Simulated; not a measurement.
# CdTe: moving Cd off its site

CdTe, F-43m, a = 6.410 Å (as given, not relaxed at this level: 0.0 GPa). The program: LDA, PAW, 420 eV, Γ-centred 4×4×4 mesh on 8 atoms, Gaussian smearing 0.05 eV; no spin polarisation.

```
Cd Te
1.0
     6.41000    0.00000    0.00000
     0.00000   -6.41000    0.00000
     0.00000    0.00000   -6.41000
Cd Te
4 4
Direct
  0.00000 0.50000 0.50000
  0.50000 0.00000 0.50000
  0.50000 0.50000 0.00000
  0.00000 0.00000 0.00000
  0.75000 0.75000 0.75000
  0.25000 0.25000 0.75000
  0.25000 0.75000 0.25000
  0.75000 0.25000 0.25000
```

Atom 1 (Cd) moves by x along the unit vector (0.000, 0.000, 1.000), with its periodic images; all else is held. y is the free energy of the cell over the start, F the force along the path summed over the moved atoms. Symmetry makes y even in x.

```
 x (Å) y (meV) F (eV/Å)
-0.300        ?         ?
-0.180     82.9      0.92
-0.060      9.3      0.31
 0.000      0.0      0.00
 0.090     20.8     -0.46
 0.120     37.0     -0.61
 0.150     57.7     -0.77
 0.210    112.6     -1.06
 0.240    146.7     -1.21
 0.270    185.1     -1.35
```

Problem. Fit y = c2 x² + c4 x⁴ to the energies of the other rows, give the force constant, and predict energy and force of the missing row.

Solution. Least squares on the rows shown. y = 2575.2 x² − 495.29 x⁴. The force constant is 2 c2 = 5.15 eV/Å² (for all images moving together, not for a lone atom). The force −dy/dx at the missing row is 1.49 eV/Å (computed 1.49). At x = -0.300 the fit asked for gives 227.8 meV. The run gave 227.8 meV, the same to the digits shown.

Cost: 10 runs of about 7 core-minutes in all, on Arm Neoverse V1 (shared hosts).